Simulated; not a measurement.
## InSe: largest V_zz and pressure as volume scale varies

All results are calculated. Periodic Kohn-Sham DFT of a crystal at fixed atoms, scaled to volume_scale times the given cell; pressure positive in compression, energy less spherical unpolarised free atoms, largest_vzz the field gradient of largest size among the nuclei.

The cell before it is scaled or strained (space group R3m, No. 160):
```
InSe
1.0
      2.0000     1.1547     8.3167
     -2.0000     1.1547     8.3167
      0.0000    -2.3094     8.3167
In Se
2 2
Direct
  0.00000 0.00000 0.00000
  0.11220 0.11220 0.11220
  0.61550 0.61550 0.61550
  0.83000 0.83000 0.83000
```

Settings of every row: method all-electron PAW; functional PBE; relativity scalar; k mesh 7x7x7; filling fermi-dirac; smearing width 0.01 eV; nucleus gaussian.

Atom start moment: 0 on all atoms.

Limits: a layered crystal: even scaling strains the bonds within the layers, so this curve is stiffer than the crystal under pressure; field gradient without spin-orbit coupling on heavy atoms.

| row | volume scale | V (Å³/atom) | largest V_zz (1e21 V/m^2) | pressure (GPa) |
| --- | --- | --- | --- | --- |
| 1 | 0.94 | 27.081 | -11.506 | 6.996 |
| 2 | 0.96 | 27.657 | -11.243 | 5.481 |
| 3 | 0.98 | 28.234 | -10.98 | 4.123 |
| 4 | 0.99 | 28.522 | ? | ? |
| 5 | 1.01 | 29.098 | -10.586 | 2.345 |
| 6 | 1.02 | 29.386 | -10.455 | 1.814 |
| 7 | 1.04 | 29.962 | -10.194 | 0.835 |
| 8 | 1.06 | 30.538 | -9.934 | -0.043 |

Question: what largest V_zz and pressure should row 4 give?

Worked fit of largest V_zz. Take t = volume scale − 1. The shown rows have t = -0.06, -0.04, -0.02, 0.01, 0.02, 0.04, 0.06. Least squares give largest V_zz = −10.7171 + 13.106 × t − 0.81 × t² 1e21 V/m^2; a straight line predicts inner rows, each left out in turn, worse (root mean square 0.0011 against 0.00045 1e21 V/m^2). All shown rows lie on it to the printed digit. The withheld row has t = -0.01, so the fit gives −10.7171 + 13.106 × (-0.01) − 0.81 × (-0.01)² = -10.848 1e21 V/m^2.

The calculation gave -10.849 1e21 V/m^2. The fit lies 0.001 1e21 V/m^2 (0.064 % of the column's range) above it, one unit of the last digit.

Worked fit of pressure. Take u = (V_r/V)^(2/3) − 1 with V_r = 29.098 Å³ an atom, which is twice the finite (Eulerian) strain; such expansions in the strain, on which the Birch-Murnaghan equation of state is built, carry the rest volume and the bulk modulus. The shown rows have u = 0.04906, 0.03444, 0.0203, 0, -0.00654, -0.01932, -0.03169. Least squares give pressure = 2.3449 + 82.661 × u + 237.22 × u² + 208.6 × u³ GPa; a parabola predicts inner rows, each left out in turn, worse (root mean square 0.004 against 0.00083 GPa). The rows lie off it by 0.000, -0.001, 0.001, 0.000, 0.000, 0.000, 0.000. The pressure vanishes at u = -0.0311, or V = 30.51 Å³ an atom, and there the bulk modulus at fixed shape and fractions is B = −V dP/dV = (2/3)(1 + u) dP/du = 44.3 GPa. Letting shape and atoms relax would as a rule lower it, by much in layered, chain or molecular crystals. The withheld row has u = 0.01342, so the fit gives 2.3449 + 82.661 × (0.01342) + 237.22 × (0.01342)² + 208.6 × (0.01342)³ = 3.497 GPa.

The calculation gave 3.498 GPa. The fit lies 0.001 GPa (0.014 % of the column's range) below it, one unit of the last digit.

Run times: 8 timed runs behind this (inputs of 4 atoms) needed 21 to 34 s of wall time each (median 27 s), on one thread of Arm Neoverse V1 or Intel Xeon Platinum 8488C (Sapphire Rapids). Launch command: `dft run input.yaml --threads 1 --pin off --max-ram 4096MiB --backend cpu --events-out ev --progress --plain --runs-dir out`. The hosts were shared, so the times are rough. The program was a development build.
